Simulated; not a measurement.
## LaOF

Method: PBE with spin–orbit coupling; two-component spinors; PAW, 420 eV, Γ-centred 8×8×8 mesh, 0.05 eV Gaussian smearing; PAW files: the program's generated set soft_2.

```yaml
crystal:
  lattice:
    - [2.03274, 1.17360, 6.79160]
    - [-2.03274, 1.17360, 6.79160]
    - [0.00000, -2.34721, 6.79160]
  atoms:
    - { symbol: La, position: [0.24126, 0.24126, 0.24126] }
    - { symbol: La, position: [0.75874, 0.75874, 0.75874] }
    - { symbol: O, position: [0.12331, 0.12331, 0.12331] }
    - { symbol: O, position: [0.87669, 0.87669, 0.87669] }
    - { symbol: F, position: [0.37123, 0.37123, 0.37123] }
    - { symbol: F, position: [0.62877, 0.62877, 0.62877] }
```

The chain of runs began from a cell as deposited in COD, expanded in volume.

The cell has space group R-3m (read at 0.01 Å). In it the stress is -0.01, -0.01, -0.01, 0.00, 0.00, 0.00 GPa and the largest force component 0.003 eV/Å. Each change below starts from this cell, without further relaxation. Stress is in GPa, positive in compression, in the order xx, yy, zz, yz, xz, xy; energies are counted from the cell above.

Task: What happens when atom 1 (La) is moved by 0.20 Å along x?

Result: The energy changes by 109.5 meV per cell, and the force on it along the shift is -1.143 eV/Å (−F/u = 5.71 eV/Å²). Stress: 1.27, 0.82, 0.69, -0.42, -0.97, 0.29.
| atom | Fx (eV/Å) | Fy | Fz |
| --- | --- | --- | --- |
| La1 | -1.143 | -0.048 | 0.090 |
| La2 | 0.075 | 0.014 | -0.047 |
| O3 | 0.188 | -0.002 | -0.007 |
| O4 | 0.568 | 0.136 | -0.120 |
| F5 | 0.049 | 0.003 | 0.001 |
| F6 | 0.263 | -0.104 | 0.084 |
In a harmonic crystal the energy would rise by −½F·u = ½ × 5.71 × 0.20² eV = 114.3 meV, close to the run's value; the rest is anharmonic or numerical.

Task: A single strain component, atoms carried along, gave the stress -0.81, -0.81, -1.70, 0.00, 0.00, 0.00. Which component, and about how large?

Result: An engineering strain of 1 % in zz; the energy changes by 5.2 meV per cell.

Cost: 3 timed runs behind this (inputs of 6 atoms) took 35 s to 4.3 min of wall time each, on 4 threads of Intel Xeon Platinum 8259CL (Skylake/Cascade Lake). Launch command: `dft run input.yaml --threads 4 --pin off --max-ram 8192MiB --backend cpu --events-out ev --progress --plain --runs-dir out`. The hosts were shared, so the times are rough. The program was a development build.
